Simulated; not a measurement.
# NiTe2 (Melonite) (P-3m1): further runs

Aim: see how the results for NiTe2 (Melonite) move with the level of theory and the settings. Levels: r2SCAN, r2SCAN+D3(BJ). Tasks: relaxation of cell and atoms.

All numbers are computed with an electronic-structure code; they aren't measurements. Logs are shortened: lines on timing, memory, paths and dates and some standing lists are left out, and cuts for length are marked.

### Step 1. The crystal as given

Symmetry: P-3m1, No. 164, trigonal system. Conventional cell: a = 3.861 Å, b = 3.861 Å, c = 5.297 Å, α = 90.00°, β = 90.00°, γ = 120.00°. Around Te (site symmetry 3m) lie 3 Ni at 2.59 Å. Around Ni (site symmetry -3m) lie 6 Te at 2.59 Å.

### Step 2. Relaxation of cell and atoms, r2SCAN, collinear spin, ferromagnetic start

The input, input.yaml:

```yaml
crystal:
  lattice:
    - [3.861, 0.0, 0.0]
    - [-1.9305, 3.343724084, 0.0]
    - [0.0, 0.0, 5.297]
  atoms:
    - { symbol: Te, position: [0.6666666667, 0.3333333333, 0.75] }
    - { symbol: Te, position: [0.3333333333, 0.6666666667, 0.25] }
    - { symbol: Ni, position: [0.0, 0.0, 0.0], spin: 1.0 }
hamiltonian:
  xc: r2scan
  pseudopotentials: { kind: paw }
magnetization:
  spin_polarized: true
kpoints:
  mp_grid: { grid: [8, 8, 5] }
scf:
  occupations: { method: fermi_dirac, width: 0.05 }
output:
  forces: true
  stress: true
  eigenvalues: true
relax:
  f_tol: 0.01
  max_steps: 40
  cell: { stress_tol: 0.05 }
```

Potentials or basis: built-in PAW.

Run with:

```bash
> dft run input.yaml --threads 2 --pin off --max-ram 5632MiB --backend cpu --events-out ev --progress --plain --runs-dir out
```

Output:

```text
Warning: RAYON_NUM_THREADS=2 ignored (pool sized by the plan → 2); use --threads N
Engine: dft, aarch64-unknown-linux-gnu
Pseudopotentials: kind: paw
Pseudopotential: Te, paw, valence charge 16, recommended cutoff 500 eV (meta_gga), Te.paw
Pseudopotential: Ni, paw, valence charge 18, recommended cutoff 500 eV (meta_gga), Ni.paw
Functional definition: r2SCAN
  parameter k0 = 0.174
  parameter k1 = 0.065
  parameter a1 = 4.9479
  exchange = r2scan_x(k0 = k0, k1 = k1, a1 = a1)
  correlation = r2scan_c
Crystal: 3 atoms, lattice volume = 68.385 Å³
Basis set: ecut = 500 eV, 1693 PW (Γ), exchange–correlation on 120×120×160 points (64 copies of the dense FFT grid, shifted against one another)
Bands: 31, of which v1, the nominal top of the filled ones, is band 25 counted from 1 (24 counted from 0)
Symmetry: 12 space group operations
Space group: P-3m1 (ITA 164), of the structure as read, at distance tolerance 4.1e-5 Å
Magnetic group: BNS 164.85 (UNI 1315), of the structure as read, at distance tolerance 4.1e-5 Å
k-points: 40 of 320
Non-local potential: Te, projectors of the file, l = 0: 2, l = 1: 2, l = 2: 2, l = 3: 2
Non-local potential: Ni, projectors of the file, l = 0: 3, l = 1: 2, l = 2: 3, l = 3: 1
PAW form: soft (Blöchl's): semilocal exchange-correlation on the pseudo side does not see the compensation charge
PAW frozen core: Te, regenerated for the run's functional (the file was generated under x = pbe(κ = 0.804, μ = 0.2195149727645171), c = pbe(β = 0.06672455060314922))
PAW frozen core: Ni, regenerated for the run's functional (the file was generated under x = pbe(κ = 0.804, μ = 0.2195149727645171), c = pbe(β = 0.06672455060314922))
PAW one-centre angular grid: Te, 590 points (default); XC on 160 Gauss nodes
PAW one-centre angular grid: Ni, 590 points (default); XC on 160 Gauss nodes
Initial density: superposition of atomic densities (chi_scale 0.1, normalization cell)
Starting moments: Σ|m| = 1 μB on 1 of 3 sites
Initial wavefunctions: pseudopotential atomic-orbital guess
Functional: x = r2scan, c = r2scan; τ floored in thin density (d = 2e-4 eV/Å³)
SCF iter   1: F=—  HF=-19833.463104 eV  |F-HF|=—  |Δ(HF+E_count)|=         —  Δρ=4.20e-2 (↑1.30e-2 ↓4.20e-2)  dr2=2.18e0  dr2_τ=1.25e-2  dr2_m=1.92e-1  M=0.454 μB ∫|m|=0.779 μB  β_m=0.55  ethr=3.10e-3  ⟨swp⟩=6.8  Hψ=10460  notcnv=0
Mixer restart at iter 1: flushing history
preconditioner: auto → Kerker (q_TF=auto, 2.590 Å⁻¹)  [metal: Δε(μ)=0.032 eV  Ē_g=9.268 eV  σ=0.050 eV  W_gap=0.16  n_scr=22 (ndim 8)  ℏωp=21.1 eV  f_vac=0.004  D(μ)=1.03/eV (n_scr^D=2)]
spin=Collinear: Kerker preconditioning applied to the charge; magnetization (m = ρ↑ − ρ↓) channel mixes plain (no charge-response kernel on spin).
SCF iter   2: F=—  HF=-19834.613762 eV  |F-HF|=—  |Δ(HF+E_count)|=    1.15e0  Δρ=2.60e-2 (↑1.08e-2 ↓2.60e-2)  dr2=1.18e0  dr2_τ=2.15e-3  dr2_m=6.77e-2  M=0.413 μB ∫|m|=0.753 μB  β_m=0.30  ethr=3.10e-3  ⟨swp⟩=2.3  Hψ=3575  notcnv=0  defer=66  κ⁻¹=1.0e0(r=1)
SCF iter   3: F=—  HF=-19835.575019 eV  |F-HF|=—  |Δ(HF+E_count)|=   9.61e-1  Δρ=8.94e-3 (↑8.94e-3 ↓7.85e-3)  dr2=5.01e-1  dr2_τ=4.57e-4  dr2_m=5.45e-3  M=0.331 μB ∫|m|=0.662 μB  β_m=0.30  ethr=2.35e-3  ⟨swp⟩=3.0  Hψ=3810  notcnv=0  defer=66  κ⁻¹=6.9e-2(r=2)
SCF iter   4: F=—  HF=-19835.412249 eV  |F-HF|=—  |Δ(HF+E_count)|=   1.63e-1  Δρ=1.10e-2 (↑7.81e-3 ↓1.10e-2)  dr2=1.51e-1  dr2_τ=5.55e-4  dr2_m=3.36e-2  M=0.276 μB ∫|m|=0.600 μB  β_m=0.91  ethr=1.00e-3  ⟨swp⟩=3.0  Hψ=3948  notcnv=0  defer=63  κ⁻¹=1.5e-2(r=3)
SCF iter   5: F=—  HF=-19835.548313 eV  |F-HF|=—  |Δ(HF+E_count)|=         —  Δρ=6.28e-3 (↑6.28e-3 ↓1.43e-3)  dr2=2.29e-2  dr2_τ=3.01e-4  dr2_m=5.70e-3  M=0.271 μB ∫|m|=0.448 μB  β_m=1.00  ethr=3.03e-4  ⟨swp⟩=3.0  Hψ=5229  notcnv=0  defer=63
Mixer restart at iter 5: flushing history
SCF iter   6: F=—  HF=-19835.564342 eV  |F-HF|=—  |Δ(HF+E_count)|=   1.60e-2  Δρ=4.81e-3 (↑4.81e-3 ↓3.22e-3)  dr2=3.02e-2  dr2_τ=8.74e-5  dr2_m=4.32e-4  M=0.274 μB ∫|m|=0.424 μB  β_m=1.00  ethr=4.58e-5  ⟨swp⟩=1.6  Hψ=3091  notcnv=0  defer=59  κ⁻¹=1.0e0(r=1)
SCF iter   7: F=—  HF=-19835.570947 eV  |F-HF|=—  |Δ(HF+E_count)|=   6.60e-3  Δρ=4.33e-3 (↑4.33e-3 ↓2.91e-3)  dr2=2.55e-2  dr2_τ=8.25e-5  dr2_m=3.48e-4  M=0.273 μB ∫|m|=0.418 μB  β_m=1.00  ethr=4.58e-5  ⟨swp⟩=1.5  Hψ=2546  notcnv=0  defer=59  κ⁻¹=3.4e-2(r=2)
SCF iter   8: F=—  HF=-19835.601043 eV  |F-HF|=—  |Δ(HF+E_count)|=   3.01e-2  Δρ=9.29e-4 (↑9.29e-4 ↓7.12e-4)  dr2=2.07e-3  dr2_τ=5.23e-6  dr2_m=4.98e-5  M=0.257 μB ∫|m|=0.365 μB  β_m=1.00  ethr=4.58e-5  ⟨swp⟩=2.0  Hψ=4863  notcnv=0  defer=61  κ⁻¹=1.8e-4(r=3)
[... 207 lines left out ...]
SCF iter  12: F=—  HF=-19835.614888 eV  |F-HF|=—  |Δ(HF+E_count)|=  1.13e-10  Δρ=5.46e-8 (↑5.46e-8 ↓2.92e-8)  dr2=8.28e-13  dr2_τ=1.06e-14  dr2_m=9.24e-13  M=0.000 μB ∫|m|=0.000 μB  β_m=1.00  ethr=1.00e-12  ⟨swp⟩=2.0  Hψ=2761  notcnv=0  κ⁻¹=2.1e-6(r=8)
SCF iter  13: F=—  HF=-19835.614888 eV  |F-HF|=—  |Δ(HF+E_count)|=  3.64e-12  Δρ=4.12e-8 (↑3.25e-8 ↓4.12e-8)  dr2=1.06e-13  dr2_τ=3.77e-15  dr2_m=8.40e-13  M=0.000 μB ∫|m|=0.000 μB  β_m=1.00  ethr=1.00e-12  ⟨swp⟩=1.0  Hψ=2480  notcnv=0  κ⁻¹=4.4e-7(r=8)
SCF iter  14: F=-19835.614888 eV  HF=-19835.614888 eV  |F-HF|=7.28e-12  |Δ(HF+E_count)|=  3.64e-12  Δρ=4.83e-8 (↑4.83e-8 ↓1.94e-8)  dr2=2.83e-12  dr2_τ=6.00e-15  dr2_m=1.42e-13  M=0.000 μB ∫|m|=0.000 μB  ethr=1.00e-12  ⟨swp⟩=4.2  Hψ=10729  notcnv=0
the starting moments were not kept: the SCF closed with an absolute magnetisation of 3.2e-5 μB, where they sum to 1 μB in size (1 site). That is at most 0.1 of that sum.
SCF 8 converged in 14 iterations: F = -19835.614888 eV  dr2 = 2.83e-12
relax step   8: F+E_penalty+E_count = -19835.61488767 eV  Δ(F+E_penalty+E_count) = -9.742e-4 eV  max|allowed force component| = 9.932e-5 eV/Å  Δτ_max = 0.0000 Å  P = +0.004 GPa  Ω = 70.747 Å³  stress off target by 1.73e-2 GPa  SCF on the basis re-selected at this cell (its energy is not comparable with the rows above)  (14 SCF iters)
basis re-selected at this cell: Δ(F+E_penalty+E_count) = -9.742e-4 eV, ΔP = +0.012 GPa vs the last step (what re-selecting the basis moved, of the pressure what is left beyond the Pulay correction that the steps carried, after the strain that the cell walked since its last selection, with what the two solves' SCF thresholds leave and, on support functions, any second-order correction that the steps lacked; it is no measure of the basis error at this ecutwfc). The dense FFT grid was sized anew with the basis: this SCF ran on 30×30×45 points, the steps before it on 30×30×40, so part of this shift can come from that change (see relax.cell in the input reference). This SCF's stress stands 1.73e-2 GPa from its target on what of the cell is left free (relax.cell.stress_tol is 5.00e-2 GPa) and its largest allowed force component is 9.93e-5 eV/Å (relax.f_tol is 1.00e-2 eV/Å): within both
SCF converged after 14 iterations
Stability not checked: this state was not tested for a lower state beside it, because the mixer in use, unlike msr1, does not test its closes by its own steps (another_mixer; see scf.mixing.algorithm and scf.lower_state_search)
Magnetization: 0.0000 μB (25.0000 up, 25.0000 down)
Absolute magnetization: 0.0000 μB (∫|ρ↑−ρ↓|, with the PAW one-centre terms)
Spin contamination: 0.0000 ħ² per cell (⟨S²⟩ above its minimum at these occupations)
Per-site moments (μB) at R_I (Å): [(-4.6717389215322736e-7, 1.0640754030794328), (-4.6717389212355606e-7, 1.0640754030794328), (2.2793022308215296e-5, 1.0640754030794328)]
Free energy (F): -19835.614888 eV
Harris-Foulkes:  -19835.614888 eV  (|F-HF|=7.28e-12)
Internal energy: -19835.599484 eV  (E = F + TS)
E sigma→0 (E₀):  -19835.607186 eV
Entropy (-TS):   -0.015403 eV (-5.134 meV/atom)
Fermi energy:    11.614413 eV
--- Per-component energies (eV) ---
  E_band       = -896.537284
  E_kinetic    = 644.598334
  E_local      = -7380.237226  (includes V_loc(G=0)·N_el)
  E_nonlocal   = 21.908481
  E_hartree    = 3741.861304
  E_xc         = -309.167741
  E_vxc        = -340.294904  (∫ρ·V_xc dr)
  E_paw        = -11019.898753  (= ΣΔE_a)
  E_vpaw       = -1348.434063  (= ΣTr[D̂ρ^β])
  E_aug_tail   = 0.000178  (compensation charges beyond the density's cutoff)
  E_vtau       = 22.199455  (kinetic-family band-sum trace: ∫τ·v_τ [+ j·A + Jᵃ·Aᵃ] dr)
  E_ewald      = -5534.933705
  E_core_change = 0.269642  (= ΣΔE_core)
  E_smearing   = -0.015403  (= −TS)
  E_closure    = -0.000000  (closes the sum)
  Σ components = -19835.614888   (vs F -19835.614888, Δ=0.00e0)
--- Forces (eV/Å), atoms counted from 1 ---
  atom   1  Te     0.00000000     0.00000000     0.00009932
  atom   2  Te    -0.00000000    -0.00000000    -0.00009932
  atom   3  Ni    -0.00000000     0.00000000     0.00000000
  max |Σ_I F_I| component: 5.78e-19 eV/Å
--- Stress (GPa, compression-positive) ---
       -0.002354      -0.000000      -0.000000
       -0.000000      -0.002354       0.000000
       -0.000000       0.000000       0.017284
  P = ⅓ Tr σ = 0.0042 GPa (0.042 kbar)
--- Band table (eV; the first three rows and the last of 80) ---
  k-point 0 ↑: bands = ["-95.7081", "-54.6618", "-54.6618", "-54.5882", "-26.5434", "-26.5434", "-26.5412", "-26.5396", "-26.5252", "-26.5252", "-26.5026", "-26.5026", "-26.4990", "-26.4990", "-2.6080", "0.6330", "5.4453", "7.7611", "7.7611", "9.1792", "9.1792", "9.6715", "11.7933", "11.7933", "12.7078", "12.7078", "13.6037", "15.9091", "17.6645", "18.2821", "18.2821"]
  k-point 1 ↑: bands = ["-95.7081", "-54.6618", "-54.6618", "-54.5882", "-26.5421", "-26.5421", "-26.5414", "-26.5393", "-26.5271", "-26.5271", "-26.5028", "-26.5028", "-26.4982", "-26.4982", "-2.4631", "0.1784", "6.1858", "7.7850", "7.7850", "9.1751", "9.1751", "9.6856", "11.6379", "11.6379", "12.7190", "12.9064", "12.9064", "16.0574", "17.9180", "17.9365", "17.9365"]
  k-point 2 ↑: bands = ["-95.7081", "-54.6618", "-54.6618", "-54.5882", "-26.5417", "-26.5390", "-26.5386", "-26.5386", "-26.5314", "-26.5314", "-26.5029", "-26.5029", "-26.4972", "-26.4972", "-2.1277", "-0.5511", "7.6254", "7.8249", "7.8249", "9.1687", "9.1687", "9.7753", "11.0246", "11.4477", "11.4477", "13.1757", "13.1757", "16.4706", "17.4944", "17.4944", "18.0715"]
  k-point 39 ↓: bands = ["-95.7081", "-54.6623", "-54.6621", "-54.5881", "-26.5448", "-26.5435", "-26.5425", "-26.5285", "-26.5280", "-26.5266", "-26.5002", "-26.4975", "-26.4969", "-26.4937", "-0.0314", "0.1517", "5.6422", "6.2642", "6.6407", "8.0519", "8.8904", "9.0139", "9.2989", "9.5844", "9.7114", "12.8971", "13.3783", "17.6297", "18.8659", "19.0993", "19.3149"]
--- Relaxed structure (7 steps of the walk, 6 accepted, 1 SCFs on fresh bases) ---
  F+E_penalty+E_count = -19835.61488767 eV   max|allowed force component| = 9.932e-5 eV/Å   (the final SCF, on the basis selected at the relaxed cell)
  cell:  # Å, volume = 70.7465 Å³
    - [3.8591208314981227, 3.0306489550238745e-33, 1.7351556267370407e-17]
    - [-1.9295604157490613, 3.3420966763511006, -8.675778133685204e-18]
    - [2.3805022934064243e-17, 1.9957541587928003e-33, 5.4852682865135725]
  atoms:
    - { symbol: Te, position: [0.6666666666666666, 0.3333333333333333, 0.7630054261117184] }
    - { symbol: Te, position: [0.3333333333333333, 0.6666666666666666, 0.2369945738882814] }
    - { symbol: Ni, position: [1.8452019149864738e-34, 2.1449386030753841e-35, -2.1832779258407995e-19] }
```

Wall time 3.6 min (2 threads of Arm Neoverse V1, shared host); peak memory 0.68 GiB.

What came out:

| Item | Value |
| --- | --- |
| Free energy | -19835.6149 eV |
| Relaxed volume | 23.58 Å³/atom |
| Relaxed cell | a = 3.859 Å, b = 3.859 Å, c = 5.485 Å, α = 90.00°, β = 90.00°, γ = 120.00° |
| Space group after relaxing (to 0.05 Å) | P-3m1 (No. 164) |
| Energy gained by relaxing | 4.1 meV/atom |
| Ionic steps | 7 |
| Pressure after relaxing | 0.0 GPa |
| Band gap on the k mesh | none (metal or under the smearing width) |
| Net moment | 0.00 μB per cell |
| Absolute moment | 0.00 μB per cell |

Step by step:
```tsv
step	energy change (eV)	largest force (eV/Å)	volume (Å³)
1	0.0000	0.2178	68.38
2	-0.0098	0.0366	69.95
3	-0.0106	0.0031	70.07
4	-0.0112	0.0067	70.51
5	-0.0111	0.0187	70.90
6	-0.0112	0.0000	70.75
7	-0.0122	0.0001	70.75
```

Final structure:
```
CELL_PARAMETERS angstrom
3.85912 0.00000 0.00000
-1.92956 3.34210 0.00000
0.00000 0.00000 5.48527
ATOMIC_POSITIONS crystal
Te 0.66667 0.33333 0.76301
Te 0.33333 0.66667 0.23699
Ni 0.00000 0.00000 0.00000
```

Levels at points of the mesh, in eV from the Fermi level:
Spin up:
```
            k point  band 22  band 23  band 24  band 25  band 26  band 27  band 28  band 29
 (0.00, 0.00, 0.00)    -1.94     0.18     0.18     1.09     1.09     1.99     4.29     6.05
(0.00, -0.50, 0.00)    -2.98    -2.33    -2.26    -1.94     0.13     1.90     3.46     6.14
```
Spin down:
```csv
k point,band 23,band 24,band 25,band 26,band 27,band 28
"(0.00, 0.00, 0.00)",0.18,0.18,1.09,1.09,1.99,4.29
"(0.00, -0.50, 0.00)",-2.33,-2.26,-1.94,0.13,1.90,3.46
```

Caveat: the magnetic or orbital state may not be the lowest; the plane-wave basis is chosen anew once the cell has moved, so the energies of steps on either side of that aren't comparable; the PAW data sets come from PBE, with cores solved anew for the run's functional, which leaves a small shift of forces and pressure; the starting moments weren't kept.

### Step 3. Relaxation of cell and atoms, r2SCAN+D3(BJ), collinear spin, ferromagnetic start

Edit input.yaml of step 2 so:

```diff
@@ -12,2 +12,3 @@
   pseudopotentials: { kind: paw }
+  dispersion: d3bj
 magnetization:
```

Potentials or basis: built-in PAW.

Run with:

```bash
> dft run input.yaml --threads 2 --pin off --max-ram 5632MiB --backend cpu --events-out ev --progress --plain --runs-dir out
```

Wall time 1.8 min (2 threads of Arm Neoverse V1, shared host); peak memory 0.65 GiB.

Results (log left out):

| Property | Result |
| --- | --- |
| Free energy | -19836.2928 eV |
| Relaxed volume | 22.41 Å³/atom |
| Relaxed cell | a = 3.850 Å, b = 3.850 Å, c = 5.238 Å, α = 90.00°, β = 90.00°, γ = 120.00° |
| Space group after relaxing (to 0.05 Å) | P-3m1 (No. 164) |
| Energy gained by relaxing | 2.6 meV/atom |
| Ionic steps | 5 |
| Pressure after relaxing | 0.0 GPa |
| Band gap on the k mesh | none (metal or under the smearing width) |
| Net moment | 0.21 μB per cell |
| Absolute moment | 0.28 μB per cell |
| Site moments | Te +0.00; Ni +0.20 μB |

Forces in eV/Å, atoms in the order of the input:
```
Te   0.000  0.000 -0.002
Te   0.000  0.000  0.002
Ni   0.000  0.000  0.000
```

The path:
```tsv
step	energy change (eV)	largest force (eV/Å)	volume (Å³)
1	0.0000	0.2113	68.38
2	-0.0025	0.2326	67.31
3	-0.0080	0.0284	66.82
4	-0.0083	0.0022	67.24
5	-0.0079	0.0022	67.24
```

Final structure:
```cif
data_structure
_symmetry_space_group_name_H-M 'P 1'
_symmetry_Int_Tables_number 1
_cell_length_a 3.8501
_cell_length_b 3.8501
_cell_length_c 5.2380
_cell_angle_alpha 90.000
_cell_angle_beta 90.000
_cell_angle_gamma 120.000
_cell_volume 67.24
loop_
_atom_site_label
_atom_site_type_symbol
_atom_site_fract_x
_atom_site_fract_y
_atom_site_fract_z
_atom_site_occupancy
Te1 Te 0.66667 0.33333 0.75174 1
Te2 Te 0.33333 0.66667 0.24826 1
Ni1 Ni 0.00000 0.00000 0.00000 1
```

Levels at points of the mesh, in eV from the Fermi level:
Spin up:
```
            k point  band 23  band 24  band 25  band 26  band 27  band 28
 (0.00, 0.00, 0.00)     0.21     0.21     0.82     0.82     2.50     4.02
(0.00, -0.50, 0.00)    -2.39    -2.33    -2.04    -0.11     2.03     3.47
```
Spin down:
```
            k point  band 23  band 24  band 25  band 26  band 27  band 28
 (0.00, 0.00, 0.00)     0.20     0.20     1.03     1.03     2.49     4.02
(0.00, -0.50, 0.00)    -2.25    -2.19    -1.82     0.14     2.21     3.52
```

Caveat: the magnetic or orbital state may not be the lowest; the plane-wave basis is chosen anew once the cell has moved, so the energies of steps on either side of that aren't comparable; pairwise dispersion overbinds metals, which lowers pressure and volume; the PAW data sets come from PBE, with cores solved anew for the run's functional, which leaves a small shift of forces and pressure; the dispersion damping was fitted for another functional or another form of the correction. Spin-orbit coupling is left out, which matters for the levels of Te.
